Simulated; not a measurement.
Density of states of CuO (Cccm, a = 4.164 Å, b = 4.176 Å, c = 5.151 Å, α = 90.00°, β = 90.00°, γ = 90.00°), in states per eV and primitive cell, averaged over bins of 0.4 eV. Theory: DFT PBE, scalar-relativistic, plane waves, PAW.

Settings: cutoff 420 eV, Γ-centred mesh 14×14×8 on the computed 4-atom cell, Gaussian smearing of 0.10 eV; no spin polarisation.

The cell is relaxed at this level. The states (both spins) are summed by tetrahedra on a 21×21×12 mesh at the self-consistent density. Energies are bin centres; the table starts no lower than −8 eV and ends at 6 eV, or lower where the solved bands end.

It is a metal at this level.

```
E − E_F (eV) total Cu 3d O 2p Cu 4s O 2s
       -7.85   0.21   0.04  0.14   0.03  0.00
       -7.45   0.48   0.09  0.32   0.05  0.00
       -7.05   1.22   0.22  0.85   0.13  0.01
       -6.65   3.00   0.64  2.02   0.30  0.02
       -6.25   3.09   0.72  2.05   0.27  0.03
       -5.85   3.09   0.83  2.05   0.14  0.03
       -5.45   7.27   2.79  4.32   0.07  0.02
       -5.05   2.89   0.91  1.87   0.06  0.02
       -4.65   2.15   0.57  1.49   0.05  0.02
       -4.25   2.86   0.81  1.95   0.04  0.03
       -3.85   2.62   0.87  1.68   0.02  0.02
       -3.45   1.32   0.69  0.57   0.04  0.01
       -3.05   4.21   3.78  0.22   0.20  0.01
       -2.65  10.66  10.29  0.24   0.09  0.02
       -2.25  13.31  11.85  1.16   0.19  0.06
       -1.85   8.80   6.56  1.84   0.30  0.02
       -1.45   2.85   2.11  0.58   0.11  0.02
       -1.05   0.62   0.44  0.13   0.01  0.03
       -0.65   1.80   1.10  0.53   0.03  0.10
       -0.25   2.25   1.24  0.84   0.04  0.09
        0.15   2.25   1.12  1.03   0.02  0.04
        0.55   2.77   1.27  1.44   0.01  0.01
        0.95   0.28   0.12  0.16   0.00  0.00
        1.35   0.01   0.00  0.00   0.01  0.00
        1.75   0.07   0.01  0.01   0.03  0.02
        2.15   0.13   0.01  0.01   0.06  0.03
        2.55   0.24   0.02  0.03   0.09  0.04
        2.95   0.37   0.03  0.05   0.13  0.04
        3.35   0.54   0.03  0.09   0.20  0.05
        3.75   1.08   0.05  0.15   0.35  0.07
        4.15   2.17   0.07  0.26   0.56  0.08
        4.55   0.86   0.04  0.15   0.34  0.03
        4.95   1.31   0.05  0.22   0.64  0.03
        5.35   2.22   0.06  0.35   1.14  0.02
        5.75   0.71   0.02  0.10   0.35  0.00
```

The columns after the total are the Löwdin projections on the occupied valence shells of the potentials. The rest of the total lies in shells that are empty in the free atom, which aren't projected, and between the atoms.

Spin polarisation was left out, and a magnetic state may lie lower.

A ferromagnetic start lost its moments in a first run, so spin was left out; other magnetic orders weren't tried.

This form isn't the usual stable structure of the compound.

Cost: 1 run of about 1.9 core-minutes, on Arm Neoverse V1 (shared hosts).